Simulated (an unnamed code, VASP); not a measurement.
# Cross-check of PtS2 between VASP and the unnamed code, part 2 of 2

Wanted: the spread between two codes on one cell, functional and k mesh. The cell is taken from a series of runs on this material, whose earlier steps may have relaxed, scaled, displaced or heated it; both programs get it as it stands.

VASP 6.6.1 and the unnamed code.

So far. Step 2 (VASP: single point, PBE, pair 1): The run ends at a pressure of 11.07 GPa, with forces up to 1.2 eV/Å.

## (6) the unnamed code: single point, PBE, pair 2

Level of this step: the unnamed code beside VASP: Kohn-Sham DFT, plane waves, PBE (unnamed code).

With cell and atoms fixed, the geometry can't cause a difference; cores, projectors, grids and the points listed under the comparison can. This pair takes another cell of the material, with 6 atoms against 3 for the pair before.

The cell is taken from a series of runs on this material, whose earlier steps may have relaxed, scaled, displaced or heated it; both programs get it as it stands.

input.yaml reads:

```yaml
crystal:
  lattice:
    - [3.561024357, 0.0, 0.0]
    - [-1.7805121785, 3.0839375566, 0.0]
    - [0.0, 0.0, 22.3264152]
  atoms:
    - { symbol: S, position: [0.3333333333, 0.6666666667, 0.6599141162] }
    - { symbol: Pt, position: [0.0, 0.0, 0.6042914612] }
    - { symbol: S, position: [0.6666666667, 0.3333333333, 0.5501402884] }
    - { symbol: S, position: [0.3333333333, 0.6666666667, 0.4498597116] }
    - { symbol: Pt, position: [0.0, 0.0, 0.3957085388] }
    - { symbol: S, position: [0.6666666667, 0.3333333333, 0.3400858838] }
kpoints:
  mp_grid: { grid: [12, 12, 1] }
scf:
  occupations: { method: fermi_dirac, width: 0.02 }
  n_extra_bands: 8
hamiltonian:
  xc: pbe
  pseudopotentials: { kind: paw }
output:
  forces: true
  write_potential: true
  volumetric_format: []
  efg: { contact_densities: true }
  dos:
    projected: true
    de: 0.05
    e_range: [-30, 12]
    method: { smearing: { sigma: 0.12, scheme: gaussian } }
  eigenstates:
    kpoints:
      - [0.33333333, 0.33333333, 0.0]
      - [0.31666667, 0.31666667, 0.0]
      - [0.3, 0.3, 0.0]
      - [0.28333333, 0.28333333, 0.0]
      - [0.26666667, 0.26666667, 0.0]
      - [0.25, 0.25, 0.0]
      - [0.23333333, 0.23333333, 0.0]
      - [0.21666667, 0.21666667, 0.0]
      - [0.2, 0.2, 0.0]
      - [0.18333333, 0.18333333, 0.0]
      - [0.16666667, 0.16666667, 0.0]
      - [0.15, 0.15, 0.0]
      - [0.13333333, 0.13333333, 0.0]
      - [0.11666667, 0.11666667, 0.0]
      - [0.1, 0.1, 0.0]
      - [0.08333333, 0.08333333, 0.0]
      - [0.06666667, 0.06666667, 0.0]
      - [0.05, 0.05, 0.0]
      - [0.03333333, 0.03333333, 0.0]
      - [0.01666667, 0.01666667, 0.0]
      - [0.0, 0.0, 0.0]
      - [0.02777778, 0.0, 0.0]
      - [0.05555556, 0.0, 0.0]
      - [0.08333333, 0.0, 0.0]
      - [0.11111111, 0.0, 0.0]
      - [0.13888889, 0.0, 0.0]
      - [0.16666667, 0.0, 0.0]
      - [0.19444444, 0.0, 0.0]
      - [0.22222222, 0.0, 0.0]
      - [0.25, 0.0, 0.0]
      - [0.27777778, 0.0, 0.0]
      - [0.30555556, 0.0, 0.0]
      - [0.33333333, 0.0, 0.0]
      - [0.36111111, 0.0, 0.0]
      - [0.38888889, 0.0, 0.0]
      - [0.41666667, 0.0, 0.0]
      - [0.44444444, 0.0, 0.0]
      - [0.47222222, 0.0, 0.0]
      - [0.5, 0.0, 0.0]
      - [0.48333333, 0.03333333, 0.0]
      - [0.46666667, 0.06666667, 0.0]
      - [0.45, 0.1, 0.0]
      - [0.43333333, 0.13333333, 0.0]
      - [0.41666667, 0.16666667, 0.0]
      - [0.4, 0.2, 0.0]
      - [0.38333333, 0.23333333, 0.0]
      - [0.36666667, 0.26666667, 0.0]
      - [0.35, 0.3, 0.0]
    e_range: [-8.0, 6.0]
    unfold:
      supercell_matrix: [[1, 0, 0], [0, 1, 0], [0, 0, 1]]
      layers:
        axis: 3
        edges: [0.156765, 0.417962, 0.582038, 0.582485, 0.843235]
```

Started as:

```bash
$ dft run input.yaml --threads 2 --pin off --max-ram 4096MiB --backend cpu --events-out ev --progress --plain --runs-dir out
```

Numbers of over 12 decimals in the logs are rounded to 6 here.

What it wrote:

```text
[...]
Crystal: 6 atoms, lattice volume = 245.188 Å³
Basis set: ecut = 420 eV, 4749 PW (Γ), exchange–correlation on 48×48×300 points (8 copies of the dense FFT grid, shifted against one another)
Bands: 38, of which v1, the nominal top of the filled ones, is band 30 counted from 1 (29 counted from 0)
Symmetry: 12 space group operations
[...]
k-points: 19 of 144
[...]
--- Band table (eV; the first three rows and the last of 19) ---
  k-point 0: bands = [... 26 lower, 0.4713, 0.7555, 0.7555, 1.6687, 3.8668, 3.8668, 4.4205, 4.4205, ... 4 higher]
  k-point 1: bands = [... 26 lower, 0.6078, 0.7991, 0.8498, 1.8807, 3.5125, 3.7328, 4.0064, 4.3312, ... 4 higher]
  k-point 2: bands = [... 26 lower, 0.6698, 0.8354, 0.8994, 1.6907, 3.1735, 3.3336, 3.4940, 4.1489, ... 4 higher]
  k-point 18: bands = [... 26 lower, 0.0008, 0.0008, 0.3974, 0.3974, 2.8077, 2.8077, 3.8019, 3.8019, ... 4 higher]
[key lines of the parts left out:]
SCF converged after 8 iterations
Free energy (F): -28656.350774 eV
Fermi energy:    2.268673 eV
```

Elapsed: 12 s, on 2 threads of Intel Xeon Platinum 8488C (Sapphire Rapids), shared host; peak memory 0.68 GiB.

## (7) VASP: single point, PBE, pair 2

The same cell, functional, mesh and smearing now go to VASP, with its own data sets.

INCAR reads:

```
SYSTEM = PtS2
PREC = Accurate
ENCUT = 400
EDIFF = 1E-06
NELM = 120
ISMEAR = -1
SIGMA = 0.02
LREAL = .FALSE.
ALGO = Normal
GGA = PE
NBANDS = 28
LASPH = .TRUE.
LORBIT = 11
LWAVE = .FALSE.
LCHARG = .FALSE.
ISIF = 2
GGA_COMPAT = .FALSE.
EFERMI = MIDGAP
KPAR = 2
```

POSCAR reads:

```
PtS2
1.0
    3.5610243570      0.0000000000      0.0000000000
   -1.7805121785      3.0839375566      0.0000000000
    0.0000000000      0.0000000000     22.3264152000
S Pt
4 2
Direct
    0.3333333333      0.6666666667      0.6599141162
    0.6666666667      0.3333333333      0.5501402884
    0.3333333333      0.6666666667      0.4498597116
    0.6666666667      0.3333333333      0.3400858838
    0.0000000000      0.0000000000      0.6042914612
    0.0000000000      0.0000000000      0.3957085388
```

KPOINTS reads:

```
Automatic mesh
0
Gamma
12 12 1
0 0 0
```

Potentials, in the order of the species: S and Pt (PBE family, release 64).

Started as:

```bash
$ mpirun -np 2 vasp_std
```

What it wrote:

```text
[banner, memory and clock lines left out]
running    2 mpi-ranks, on    1 nodes
[...]
LDA part: xc-table for (Slater+PW92), standard interpolation
 POSCAR, INCAR and KPOINTS ok, starting setup
[...]
entering main loop
       N       E                     dE             d eps       ncg     rms          rms(c)
DAV:   1     0.298094203124E+03    0.29809E+03   -0.15772E+04  1064   0.105E+03
DAV:   2    -0.511759226069E+01   -0.30321E+03   -0.29284E+03  1468   0.230E+02
DAV:   3    -0.325778040856E+02   -0.27460E+02   -0.26676E+02  1272   0.758E+01
DAV:   4    -0.334098209406E+02   -0.83202E+00   -0.82739E+00  1424   0.143E+01
[...]
DAV:  17    -0.307592492653E+02    0.12652E-05   -0.29400E-05  1200   0.223E-02    0.229E-02
DAV:  18    -0.307592527806E+02   -0.35153E-05   -0.63724E-06  1328   0.103E-02    0.783E-03
DAV:  19    -0.307592533397E+02   -0.55910E-06   -0.49198E-07   632   0.316E-03
   1 F= -.30759253E+02 E0= -.30759253E+02  d E =-.315609E-09
```

Hardware: 2 MPI ranks of Intel Xeon 6975P-C (Granite Rapids), shared host.

OUTCAR, selected parts (step 7):

```text
  Total        1.9313979      1.9313979      1.3890280      0.0000000     -0.0000000      0.0000000
  in kB       12.6206822     12.6206822      9.0765762      0.0000000     -0.0000000      0.0000000
  external PRESSURE =      11.4393135 kB  Pullay stress =       0.0000000 kB

 POSITION                                       TOTAL-FORCE (eV/Angst)
 -----------------------------------------------------------------------------------
     -0.00000      2.05596     14.73352        -0.000000      0.000000      0.065422
      1.78051      1.02798     12.28266        -0.000000     -0.000000      0.144333
     -0.00000      2.05596     10.04375         0.000000      0.000000     -0.144333
      1.78051      1.02798      7.59290         0.000000     -0.000000     -0.065422
      0.00000      0.00000     13.49166        -0.000000     -0.000000      0.138426
      0.00000      0.00000      8.83475         0.000000     -0.000000     -0.138426
 -----------------------------------------------------------------------------------
    total drift:                               -0.000000      0.000000      0.000000

  FREE ENERGIE OF THE ION-ELECTRON SYSTEM (eV)
  ---------------------------------------------------
  free  energy   TOTEN  =       -30.7592533397 eV

  energy  without entropy=      -30.7592533394  energy(sigma->0) =      -30.75925334

[... 3 further parts left out ...]
[key lines of the parts left out:]
E-fermi :   0.3806
```

## (8) Differences

What differs besides the data sets and the points named for the pairs above, as far as they apply: the data sets hold 60 valence electrons in the unnamed code (on its default PAW (the set named soft_2) files) and 44 in VASP; the cutoff is 420 eV in the unnamed code and 400 eV in VASP. Total energies have different zeros and are not compared.

The two programs side by side:

| quantity | unnamed code | VASP | difference |
| --- | --- | --- | --- |
| gap on the k mesh (eV) | 0.768 | 0.777 | -0.009 |

Forces (eV/Å; atoms numbered as in POSCAR):

| atom | unnamed code x, y, z | VASP x, y, z |
| --- | --- | --- |
| S1 | 0.000, 0.000, 0.105 | 0.000, 0.000, 0.065 |
| S2 | 0.000, 0.000, 0.106 | 0.000, 0.000, 0.144 |
| S3 | 0.000, 0.000, -0.106 | 0.000, 0.000, -0.144 |
| S4 | 0.000, 0.000, -0.105 | 0.000, 0.000, -0.065 |
| Pt5 | 0.000, 0.000, 0.131 | 0.000, 0.000, 0.138 |
| Pt6 | 0.000, 0.000, -0.131 | 0.000, 0.000, -0.138 |

The forces differ by 19 meV/Å r.m.s., which is 26.5 % of the r.m.s. force of 0.070 eV/Å (both taken over all components). A gap on the mesh is an upper bound, since the band edges may lie between its points; neither run holds spin-orbit coupling, which can move the band edges of a compound of Pt. Where the cell holds vacuum, a pressure given here is an average over it and none of the material.

## (9) Outcome

| Quantity | Value |
| --- | --- |
| r.m.s. force difference (single point, PBE, pair 1) | 3.6 % of the r.m.s. force |
| difference in pressure (single point, PBE, pair 1) | 0.53 GPa |
| r.m.s. force difference (single point, PBE, pair 2) | 19 meV/Å |

**Reading.** The r.m.s. force difference is 19 meV/Å (single point, PBE, pair 2), beyond the 12 meV/Å picked in this series as the mark of a large difference. The data sets hold unlike numbers of valence electrons (30 in the unnamed code and 22 in VASP and 60 in the unnamed code and 44 in VASP), so part of the differences may come from the potentials. Single point, PBE, pair 1, VASP with the data sets Pt_sv_GW and S: r.m.s. force difference goes from 21 to 12 meV/Å; the difference in pressure goes from 0.53 to 1.4 GPa; the difference in gap on the k mesh goes from -0.0040 to -0.0055 eV. What causes the difference of the single point, PBE, pair 2 pair stays open here. How closely two codes agree says nothing of how well the functional describes the real material.

[Lines on the potential files, build, host, timing and source positions are cut from VASP's logs without a mark.]

[Logs are printed without paths, hosts, clocks, repeated set-up lines and the standing remarks that a program may print on its own settings, such as how far it seeks lower states.]

[Hosts, paths, dates, database ids (printed as entryN), source tags and the programs' standing remarks are cut or masked in the printed files.]

[VASP runs that did not converge can be left out without a line of their own.]
